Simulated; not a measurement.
# VO2 (C2/m): further runs

Runs on VO2. Level: PBE. Tasks: single point, relaxation of cell and atoms.

Program: an electronic-structure code. These are calculated values, not measurements. Logs are shortened: lines on timing, memory, paths and dates and some standing lists are left out, and cuts for length are marked.

## (1) The crystal as given

It takes space group C2/m (No. 12, monoclinic). Conventional cell: a = 5.024 Å, b = 3.067 Å, c = 5.048 Å, α = 90.00°, β = 107.92°, γ = 90.00°. V (site symmetry 2/m) has 6 O at 1.89 to 2.02 Å as nearest neighbours. O (site symmetry m) is surrounded by 3 V at 1.89 to 2.02 Å.

The cell comes from a database or a generator and needn't be the stable form of this composition.

## (2) Single point, PBE, collinear spin, ferromagnetic start

File input.yaml:

```yaml
crystal:
  lattice:
    - [2.512075, -1.533597, 0.0]
    - [2.512075, 1.533597, 0.0]
    - [-1.552908, 0.0, 4.803229]
  atoms:
    - { symbol: V, position: [0.0, 0.0, 0.0], spin: 2.0 }
    - { symbol: O, position: [0.261671, 0.261671, 0.79892] }
    - { symbol: O, position: [0.738329, 0.738329, 0.20108] }
hamiltonian:
  xc: pbe
  pseudopotentials: { kind: paw }
magnetization:
  spin_polarized: true
kpoints:
  mp_grid: { grid: [10, 10, 6] }
scf:
  occupations: { method: gaussian, width: 0.011 }
output:
  forces: true
  stress: true
  eigenvalues: true
```

Potentials or basis: built-in PAW.

Started as:

```
$ dft run input.yaml --threads 2 --pin off --max-ram 5632MiB --backend cpu --events-out ev --progress --plain --runs-dir out
```

Standard output:

```text
Warning: RAYON_NUM_THREADS=2 ignored (pool sized by the plan → 2); use --threads N
Engine: dft, aarch64-unknown-linux-gnu
Pseudopotentials: kind: paw
Pseudopotential: V, paw, valence charge 13, recommended cutoff 420 eV (normal), V.paw
Pseudopotential: O, paw, valence charge 6, recommended cutoff 420 eV (normal), O.paw
Functional definition: PBE
  parameter kappa = 0.804
  parameter beta = 0.06672455060314922
  exchange = pbe_x(kappa = kappa, mu = beta*pi^2/3)
  correlation = pbe_c(beta = beta)
Crystal: 3 atoms, lattice volume = 37.009 Å³
Basis set: ecut = 420 eV, 715 PW (Γ), exchange–correlation on 40×40×72 points (8 copies of the dense FFT grid, shifted against one another)
Bands: 18, of which v1, the nominal top of the filled ones, is band 13 counted from 1 (12 counted from 0)
Symmetry: 4 space group operations
Space group: C2/m (ITA 12), of the structure as read, at distance tolerance 3.3e-5 Å
Magnetic group: BNS 12.58 (UNI 65), of the structure as read, at distance tolerance 3.3e-5 Å
k-points: 172 of 600
Non-local potential: V, projectors of the file, l = 0: 3, l = 1: 2, l = 2: 3, l = 3: 1
Non-local potential: O, projectors of the file, l = 0: 2, l = 1: 2, l = 2: 1
PAW form: soft (Blöchl's): semilocal exchange-correlation on the pseudo side does not see the compensation charge
PAW one-centre angular grid: V, 590 points (default); XC on 64 Gauss nodes
PAW one-centre angular grid: O, 110 points (default); XC on 64 Gauss nodes
Initial density: superposition of atomic densities (chi_scale 0.1, normalization cell, long waves kept (reshape's long-wave potential 0.08 eV rms))
Starting moments: Σ|m| = 2 μB on 1 of 3 sites
Initial wavefunctions: pseudopotential atomic-orbital guess
Functional: x = pbe(κ = 0.804, μ = 0.2195149727645171), c = pbe(β = 0.06672455060314922)
SCF iter   1: F=—  HF=-4049.323438 eV  |F-HF|=—  |Δ(HF+E_count)|=         —  Δρ=5.00e-2 (↑3.79e-2 ↓5.00e-2)  dr2=1.30e0  dr2_m=4.53e-1  M=1.000 μB ∫|m|=1.228 μB  β_m=0.30  ethr=3.10e-3  ⟨swp⟩=5.8  Hψ=27552  notcnv=0
Mixer restart at iter 1: flushing history
preconditioner: auto → none  [metal: Δε(μ)=0.000 eV  Ē_g=10.933 eV  σ=0.011 eV  W_gap=0.02  n_scr=8 (ndim 8)  ℏωp=25.2 eV  f_vac=0.083  D(μ)=6.37/eV (n_scr^D=110)  sad-step TF]
SCF iter   2: F=—  HF=-4049.084090 eV  |F-HF|=—  |Δ(HF+E_count)|=   2.39e-1  Δρ=3.78e-2 (↑2.69e-2 ↓3.78e-2)  dr2=1.02e0  dr2_m=2.24e-1  M=1.000 μB ∫|m|=1.242 μB  β_m=0.65  ethr=3.10e-3  ⟨swp⟩=1.0  Hψ=8948  notcnv=0
SCF iter   3: F=—  HF=-4048.976343 eV  |F-HF|=—  |Δ(HF+E_count)|=   1.08e-1  Δρ=3.60e-2 (↑3.60e-2 ↓2.41e-2)  dr2=1.44e0  dr2_m=1.53e-2  M=1.000 μB ∫|m|=1.143 μB  β_m=0.48  ethr=3.10e-3  ⟨swp⟩=3.0  Hψ=13251  notcnv=0  defer=311
SCF iter   4: F=—  HF=-4048.810577 eV  |F-HF|=—  |Δ(HF+E_count)|=   1.66e-1  Δρ=5.09e-3 (↑5.09e-3 ↓4.28e-3)  dr2=1.46e-2  dr2_m=1.81e-3  M=1.000 μB ∫|m|=1.210 μB  β_m=0.56  ethr=3.10e-3  ⟨swp⟩=3.0  Hψ=13174  notcnv=0  defer=312
SCF iter   5: F=—  HF=-4048.819576 eV  |F-HF|=—  |Δ(HF+E_count)|=   9.00e-3  Δρ=2.42e-3 (↑2.42e-3 ↓8.78e-4)  dr2=2.45e-3  dr2_m=4.30e-4  M=1.000 μB ∫|m|=1.198 μB  β_m=0.65  ethr=5.83e-5  ⟨swp⟩=3.0  Hψ=12435  notcnv=0  defer=316
SCF iter   6: F=—  HF=-4048.821819 eV  |F-HF|=—  |Δ(HF+E_count)|=   2.24e-3  Δρ=8.92e-4 (↑8.92e-4 ↓3.19e-4)  dr2=1.51e-4  dr2_m=8.84e-5  M=1.000 μB ∫|m|=1.194 μB  β_m=0.83  ethr=9.79e-6  ⟨swp⟩=2.4  Hψ=10757  notcnv=0  defer=316
SCF iter   7: F=—  HF=-4048.822090 eV  |F-HF|=—  |Δ(HF+E_count)|=   2.71e-4  Δρ=2.87e-4 (↑2.87e-4 ↓1.62e-4)  dr2=3.03e-5  dr2_m=6.06e-6  M=1.000 μB ∫|m|=1.192 μB  β_m=0.83  ethr=6.04e-7  ⟨swp⟩=2.0  Hψ=12068  notcnv=0  defer=316
SCF iter   8: F=—  HF=-4048.822046 eV  |F-HF|=—  |Δ(HF+E_count)|=   4.37e-5  Δρ=1.11e-4 (↑1.11e-4 ↓8.87e-5)  dr2=6.52e-6  dr2_m=1.11e-6  M=1.000 μB ∫|m|=1.191 μB  β_m=0.80  ethr=1.21e-7  ⟨swp⟩=2.0  Hψ=12039  notcnv=0  defer=316
SCF iter   9: F=—  HF=-4048.822046 eV  |F-HF|=—  |Δ(HF+E_count)|=   2.76e-8  Δρ=4.99e-5 (↑4.99e-5 ↓1.17e-5)  dr2=3.08e-7  dr2_m=2.72e-7  M=1.000 μB ∫|m|=1.191 μB  β_m=0.90  ethr=2.61e-8  ⟨swp⟩=2.0  Hψ=9455  notcnv=0  defer=316
SCF iter  10: F=—  HF=-4048.822047 eV  |F-HF|=—  |Δ(HF+E_count)|=   5.80e-7  Δρ=1.46e-5 (↑1.46e-5 ↓6.58e-6)  dr2=3.43e-8  dr2_m=2.44e-8  M=1.000 μB ∫|m|=1.191 μB  β_m=0.95  ethr=1.23e-9  ⟨swp⟩=2.0  Hψ=10497  notcnv=0  defer=316
SCF iter  11: F=—  HF=-4048.822047 eV  |F-HF|=—  |Δ(HF+E_count)|=   3.89e-8  Δρ=1.03e-5 (↑1.03e-5 ↓3.00e-6)  dr2=2.26e-8  dr2_m=8.41e-9  M=1.000 μB ∫|m|=1.191 μB  β_m=0.97  ethr=1.37e-10  ⟨swp⟩=7.0  Hψ=24801  notcnv=0
SCF iter  12: F=-4048.822047 eV  HF=-4048.822047 eV  |F-HF|=3.39e-9  |Δ(HF+E_count)|=  1.97e-10  Δρ=2.45e-6 (↑2.45e-6 ↓1.19e-6)  dr2=3.79e-9  dr2_m=2.26e-10  M=1.000 μB ∫|m|=1.191 μB  ethr=9.03e-11  ⟨swp⟩=3.3  Hψ=16298  notcnv=0
SCF 1 converged in 12 iterations: F = -4048.822047 eV  dr2 = 3.79e-9
SCF converged after 12 iterations
Magnetization: 1.0000 μB (13.0000 up, 12.0000 down)
Absolute magnetization: 1.1912 μB (∫|ρ↑−ρ↓|, with the PAW one-centre terms)
Spin contamination: 0.0142 ħ² per cell (⟨S²⟩ above its minimum at these occupations)
Per-site moments (μB) at R_I (Å): [(0.8243453435168051, 0.7804588555578905), (-0.04338695449625381, 0.7804588555578905), (-0.04338695449625391, 0.7804588555578905)]
Free energy (F): -4048.822047 eV
Harris-Foulkes:  -4048.822047 eV  (|F-HF|=3.39e-9)
Internal energy: -4048.821828 eV  (E = F + TS)
E sigma→0 (E₀):  -4048.821937 eV
Entropy (-TS):   -0.000219 eV (-0.073 meV/atom)
Fermi energy:    7.432332 eV
--- Per-component energies (eV) ---
  E_band       = -306.025309
  E_kinetic    = 681.287898
  E_local      = -2529.138512  (includes V_loc(G=0)·N_el)
  E_nonlocal   = 46.294720
  E_hartree    = 1055.431321
  E_xc         = -276.755115
  E_vxc        = -351.899434  (∫ρ·V_xc dr)
  E_paw        = -1425.353393  (= ΣΔE_a)
  E_vpaw       = -263.436375  (= ΣTr[D̂ρ^β])
  E_aug_tail   = 0.005074  (compensation charges beyond the density's cutoff)
  E_ewald      = -1600.593819
  E_smearing   = -0.000219  (= −TS)
  E_closure    = 0.000000  (closes the sum)
  Σ components = -4048.822047   (vs F -4048.822047, Δ=0.00e0)
--- Forces (eV/Å), atoms counted from 1 ---
  atom   1  V      0.00000000     0.00000000     0.00000000
  atom   2  O      0.16047984     0.00000000     0.49048336
  atom   3  O     -0.16047984     0.00000000    -0.49048336
  max |Σ_I F_I| component: 5.55e-17 eV/Å
--- Stress (GPa, compression-positive) ---
       -8.017479       0.000000      -1.270084
        0.000000     -10.573169       0.000000
       -1.270092       0.000000      -3.177388
  P = ⅓ Tr σ = -7.2560 GPa (-72.560 kbar)
--- Band table (eV; the first three rows and the last of 344) ---
  k-point 0 ↑: bands = ["-58.6163", "-32.4481", "-32.2714", "-32.2648", "-12.1418", "-10.2396", "1.3285", "1.6669", "1.6761", "5.2609", "5.3491", "5.4536", "6.7704", "6.9270", "8.5373", "10.9746", "11.2653", "13.2979"]
  k-point 1 ↑: bands = ["-58.6163", "-32.4482", "-32.2715", "-32.2648", "-12.1213", "-10.2712", "1.4636", "1.6706", "1.6799", "5.2067", "5.2510", "5.3433", "6.7719", "6.9288", "8.5470", "10.9782", "11.2757", "13.6092"]
  k-point 2 ↑: bands = ["-58.6163", "-32.4483", "-32.2715", "-32.2648", "-12.0784", "-10.3363", "1.6776", "1.6875", "1.7825", "4.6948", "5.2307", "5.3242", "6.7741", "6.9323", "8.5545", "10.9855", "11.2925", "14.4034"]
  k-point 171 ↓: bands = ["-57.4781", "-31.9943", "-31.1922", "-30.9449", "-11.0568", "-10.5737", "1.1010", "2.7643", "3.0049", "3.4899", "3.8748", "4.5673", "8.4714", "8.6052", "8.9658", "11.2297", "11.2670", "17.8839"]
```

Wall time 11 s (2 threads of Arm Neoverse V1, shared host); peak memory 0.45 GiB.

Results:

| Item | Value |
| --- | --- |
| Free energy | -4048.8220 eV |
| Pressure | -7.3 GPa |
| Largest force | 0.516 eV/Å |
| Band gap on the k mesh | none (metal or under the smearing width) |
| Net moment | 1.00 μB per cell |
| Absolute moment | 1.19 μB per cell |
| Site moments | V +0.82; O -0.04 μB |

Forces in eV/Å, atoms in the order of the input:
```
V    0.000  0.000  0.000
O    0.160  0.000  0.490
O   -0.160  0.000 -0.490
```

Stress tensor (GPa, compression positive):
```
 -8.02   0.00  -1.27
  0.00 -10.57   0.00
 -1.27   0.00  -3.18
```

Levels at points of the mesh, in eV from the Fermi level:
Spin up:
```
              k point  band 9  band 10  band 11  band 12  band 13  band 14  band 15  band 16  band 17  band 18
   (0.00, 0.00, 0.00)   -5.76    -2.17    -2.08    -1.98    -0.66    -0.51     1.10     3.54     3.83     5.87
  (0.00, 0.00, -0.50)   -5.45    -3.02    -2.21    -2.12    -0.66    -0.50     1.12     3.56     3.87     7.73
  (0.00, -0.50, 0.00)   -4.77    -4.08    -3.15    -2.71    -0.22     0.19     0.54     2.89     3.72    10.54
 (0.00, -0.50, -0.50)   -4.96    -3.62    -3.23    -2.48    -0.28     0.10     0.52     2.97     3.77     9.92
 (-0.50, -0.50, 0.00)   -4.63    -3.74    -3.61    -2.60    -0.61     0.29     0.61     3.36     3.47     9.67
(-0.50, -0.50, -0.50)   -4.42    -4.14    -3.53    -2.83    -0.44     0.29     0.62     3.21     3.42    10.33
```
Spin down:
```tsv
k point	band 9	band 10	band 11	band 12	band 13	band 14	band 15	band 16
(0.00, 0.00, 0.00)	-5.54	-2.25	-2.15	-2.04	0.36	0.70	2.32	3.88
(0.00, 0.00, -0.50)	-5.20	-3.08	-2.29	-2.18	0.37	0.72	2.27	3.89
(0.00, -0.50, 0.00)	-4.74	-3.93	-3.19	-2.77	0.91	1.33	1.74	3.33
(0.00, -0.50, -0.50)	-4.78	-3.45	-3.26	-2.54	0.72	1.33	1.76	3.39
(-0.50, -0.50, 0.00)	-4.60	-3.64	-3.54	-2.64	0.91	1.17	1.50	3.88
(-0.50, -0.50, -0.50)	-4.43	-3.94	-3.56	-2.87	1.04	1.17	1.53	3.80
```

Caveat: the pressure holds a Pulay correction of +0.7 GPa for the finite cutoff; semilocal functionals often make such compounds metallic where correlation or magnetic order opens a gap, which also shifts bond lengths. With open d or f shells a metallic result of PBE can be an artefact of self-interaction; +U or a hybrid may open a gap.

## (3) Relaxation of cell and atoms, PBE, collinear spin, ferromagnetic start

input.yaml, as its differences from that of step 2:

```diff
@@ -17,3 +17,3 @@
 scf:
-  occupations: { method: gaussian, width: 0.011 }
+  occupations: { method: fermi_dirac, width: 0.05 }
 output:
@@ -21,2 +21,5 @@
   stress: true
-  eigenvalues: true
+relax:
+  f_tol: 0.01
+  max_steps: 40
+  cell: { stress_tol: 0.05 }
```

Potentials or basis: built-in PAW.

Started as:

```
$ dft run input.yaml --threads 2 --pin off --max-ram 5632MiB --backend cpu --events-out ev --progress --plain --runs-dir out
```

Standard output:

```text
Warning: RAYON_NUM_THREADS=2 ignored (pool sized by the plan → 2); use --threads N
[... 9 set-up lines as earlier in the session ...]
Crystal: 3 atoms, lattice volume = 37.009 Å³
Basis set: ecut = 420 eV, 715 PW (Γ), exchange–correlation on 40×40×72 points (8 copies of the dense FFT grid, shifted against one another)
Bands: 18, of which v1, the nominal top of the filled ones, is band 13 counted from 1 (12 counted from 0)
[... 2 set-up lines as earlier in the session ...]
Magnetic group: BNS 12.58 (UNI 65), of the structure as read, at distance tolerance 3.3e-5 Å
k-points: 172 of 600
[... 6 set-up lines as earlier in the session ...]
Starting moments: Σ|m| = 2 μB on 1 of 3 sites
[... 2 set-up lines as earlier in the session ...]
[... 391 lines left out ...]
Absolute magnetization: 1.0953 μB (∫|ρ↑−ρ↓|, with the PAW one-centre terms)
Spin contamination: 0.0120 ħ² per cell (⟨S²⟩ above its minimum at these occupations)
Per-site moments (μB) at R_I (Å): [(0.7875180719688104, 0.8004063575157712), (-0.013499624085257237, 0.8004063575157712), (-0.01349962408525734, 0.8004063575157717)]
Free energy (F): -4048.940311 eV
Harris-Foulkes:  -4048.940311 eV  (|F-HF|=1.82e-12)
Internal energy: -4048.925038 eV  (E = F + TS)
E sigma→0 (E₀):  -4048.932675 eV
Entropy (-TS):   -0.015273 eV (-5.091 meV/atom)
Fermi energy:    6.615002 eV
--- Per-component energies (eV) ---
  E_band       = -331.457225
  E_kinetic    = 684.267429
  E_local      = -3081.759844  (includes V_loc(G=0)·N_el)
  E_nonlocal   = 46.131468
  E_hartree    = 1318.401658
  E_xc         = -277.640164
  E_vxc        = -353.134612  (∫ρ·V_xc dr)
  E_paw        = -1425.563804  (= ΣΔE_a)
  E_vpaw       = -263.770267  (= ΣTr[D̂ρ^β])
  E_aug_tail   = 0.005225  (compensation charges beyond the density's cutoff)
  E_ewald      = -1312.767007
  E_smearing   = -0.015273  (= −TS)
  E_closure    = -0.000000  (closes the sum)
  Σ components = -4048.940311   (vs F -4048.940311, Δ=0.00e0)
--- Forces (eV/Å), atoms counted from 1 ---
  atom   1  V      0.00000000     0.00000000     0.00000000
  atom   2  O     -0.00002386     0.00000000    -0.00102822
  atom   3  O      0.00002386     0.00000000     0.00102822
  max |Σ_I F_I| component: 0.00e0 eV/Å
--- Stress (GPa, compression-positive) ---
        0.002150       0.000000      -0.002862
        0.000000       0.001896       0.000000
       -0.002862       0.000000       0.041278
  P = ⅓ Tr σ = 0.0151 GPa (0.151 kbar)
--- Relaxed structure (21 steps of the walk, 21 accepted, 8 SCFs on fresh bases) ---
  F+E_penalty+E_count = -4048.94031107 eV   max|allowed force component| = 1.028e-3 eV/Å   (the final SCF, on the basis selected at the relaxed cell)
  cell:  # Å, volume = 39.1575 Å³
    - [2.498067165257061, -1.4423292102998992, -0.020134151301572492]
    - [2.498067165257061, 1.4423292102998992, -0.020134151301572492]
    - [-1.5827463053002453, 0.0, 5.4467225246197195]
  atoms:
    - { symbol: V, position: [-4.440319974793645e-20, -4.440319974793645e-20, -1.203859234400308e-19] }
    - { symbol: O, position: [0.2736717788938569, 0.2736717788938569, 0.8167530956490551] }
    - { symbol: O, position: [0.7263282211061433, 0.7263282211061433, 0.1832469043509451] }
```

Wall time 3.5 min (2 threads of Arm Neoverse V1, shared host); peak memory 0.47 GiB.

What came out:

* Free energy: -4048.9403 eV
* Relaxed volume: 13.05 Å³/atom
* Relaxed cell: a = 2.885 Å, b = 2.885 Å, c = 5.672 Å, α = 104.38°, β = 104.38°, γ = 60.00°
* Space group after relaxing (to 0.05 Å): R-3m (No. 166)
* Energy gained by relaxing: 36.6 meV/atom
* Ionic steps: 29
* Pressure after relaxing: 0.0 GPa
* Net moment: 1.00 μB per cell
* Absolute moment: 1.10 μB per cell
* Site moments: V +0.79; O -0.01 μB

Step by step:
```csv
step,energy change (eV),largest force (eV/Å),volume (Å³)
1,0.0000,0.5101,37.01
2,-0.0515,0.3137,36.60
3,-0.0872,0.3750,36.36
4,-0.0981,0.1858,36.21
5,-0.1018,0.0238,36.33
6,-0.1023,0.0020,36.25
7,-0.1023,0.0012,36.24
8,-0.1047,0.0013,36.24
9,-0.1042,0.0095,36.62
10,-0.1031,0.0063,36.93
11,-0.1031,0.0003,36.93
12,-0.1072,0.0001,36.93
13,-0.1061,0.0013,37.31
14,-0.1054,0.0095,37.49
15,-0.1053,0.0011,37.50
16,-0.1083,0.0009,37.50
17,-0.1072,0.0017,37.82
18,-0.1061,0.0014,38.06
19,-0.1091,0.0016,38.06
20,-0.1078,0.0020,38.38
21,-0.1072,0.0004,38.51
22,-0.1094,0.0005,38.51
23,-0.1084,0.0004,38.75
24,-0.1081,0.0001,38.82
25,-0.1096,0.0001,38.82
26,-0.1088,0.0010,39.01
27,-0.1097,0.0010,39.01
28,-0.1090,0.0011,39.16
29,-0.1097,0.0010,39.16
```

Final structure:
```
V O
1.0
     2.49807   -1.44233   -0.02013
     2.49807    1.44233   -0.02013
    -1.58275    0.00000    5.44672
V O
1 2
Direct
  0.00000 0.00000 0.00000
  0.27367 0.27367 0.81675
  0.72633 0.72633 0.18325
```

Caveat: the plane-wave basis is chosen anew once the cell has moved, so the energies of steps on either side of that aren't comparable; the pressure holds a Pulay correction of +0.7 GPa for the finite cutoff.
